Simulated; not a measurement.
Crystal: IrO2.

```
Ir O
1.0
     4.90337    0.00000    0.00000
     0.00000    4.90337    0.00000
     0.00000    0.00000    4.90337
Ir O
4 8
Direct
  0.00000 0.00000 0.00000
  0.00000 0.50000 0.50000
  0.50000 0.00000 0.50000
  0.50000 0.50000 0.00000
  0.34987 0.34987 0.34987
  0.65013 0.84987 0.15013
  0.15013 0.65013 0.84987
  0.84987 0.15013 0.65013
  0.65013 0.65013 0.65013
  0.34987 0.15013 0.84987
  0.84987 0.34987 0.15013
  0.15013 0.84987 0.34987
```

Measurements of this composition are mostly on another form, of space group No. 136.

Base run:

* Program: an electronic-structure code
* Functional: PBEsol
* Potentials or basis: built-in PAW
* Cutoff: 420 eV (not typed: the program's choice for these potentials)
* k mesh: 5 × 5 × 5
* Occupations: fermi-dirac, width 0.05 eV
* Spin: no spin polarisation

Its results: band gap on the k mesh none (metal or under the smearing width); pressure -8.0 GPa; largest force 0.074 eV/Å.

**Question.** The run is repeated on the same cell with these changes: functional from PBEsol to PBE. What comes out?

**Answer.** Band gap on the k mesh none (metal or under the smearing width); pressure 2.9 GPa; largest force 0.030 eV/Å.

PBE binds less tightly than PBEsol, so the same cell stands under more pressure.

Caveats: the PAW data sets come from PBE, with cores solved anew for the run's functional, which leaves a small shift of forces and pressure (some runs); spin-orbit coupling is left out, which moves the levels of the heavy elements (some runs).

Wall time of the runs with 12 atoms in the input: PBEsol single point, 1.9 s; PBE band structure, 13 s. They ran on 4 threads of Arm Neoverse V1. Launch command: `dft run input.yaml --threads 4 --pin off --max-ram 11264MiB --backend cpu --events-out ev --progress --plain --runs-dir out`. The times give a sense of scale, and aren't a controlled comparison. The hosts were shared, and the program was a development build.
